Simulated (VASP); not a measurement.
# GaS: options of its dispersion term

GaS, P6_3/mmc (no. 194), 8 atoms in the cell. PBE with TS; PAW potentials Ga_d, S (PBE set). VASP 6.6.1.

Wanted: energy within 2 meV/atom; pressure within 0.1 GPa.

POSCAR:
```
GaS
1.0
    3.5850000000      0.0000000000      0.0000000000
   -1.7925000000      3.1047010726      0.0000000000
    0.0000000000      0.0000000000     15.5000000000
Ga S
4 4
Direct
    0.6666666667      0.3333333333      0.8300000000
    0.3333333333      0.6666666667      0.3300000000
    0.6666666667      0.3333333333      0.6700000000
    0.3333333333      0.6666666667      0.1700000000
    0.6666666667      0.3333333333      0.4000000000
    0.3333333333      0.6666666667      0.9000000000
    0.6666666667      0.3333333333      0.1000000000
    0.3333333333      0.6666666667      0.6000000000
```

## Inputs of the Tkatchenko-Scheffler term

| Inputs of the Tkatchenko-Scheffler term | Energy less reference (meV/atom) | Pressure (GPa) | SCF iterations | Time (s) |
|---|---|---|---|---|
| default | 0.0 | 0.89 | 18 | 107 |
| VDW_RADIUS = 15 | 4.1 | 0.95 | 18 | 103 |
| VDW_RADIUS = 100 | -0.1 | 0.88 | 18 | 102 |
| VDW_SR = 0.9 | -46.2 | 0.33 | 18 | 113 |
| VDW_D = 15.0 | -8.9 | 0.66 | 18 | 109 |

Chosen: default; no other choice that stays within half of the tolerance saves 30 % of the time.

## The input

INCAR:
```
SYSTEM = GaS
  ALGO = Normal
  EDIFF = 1E-7
  ENCUT = 520
  ISIF = 2
  ISMEAR = 0
  IVDW = 2
  LASPH = .TRUE.
  LCHARG = .FALSE.
  LREAL = .FALSE.
  LWAVE = .FALSE.
  NELM = 100
  PREC = Accurate
  SIGMA = 0.02
```

KPOINTS:
```
k-points
0
Gamma
  6 6 2
```

Commands:
```
cat potpaw_PBE.64/Ga_d/POTCAR potpaw_PBE.64/S/POTCAR > POTCAR
mpirun -np 1 vasp_std > vasp.out
```

Limits: the k mesh, the cutoff and the smearing weren't tested, and some of these options change the model, not its accuracy.

The chosen input took VASP 6.6.1 107 s on 1 core (AMD EPYC 9R45 (Zen 5)), a shared host.
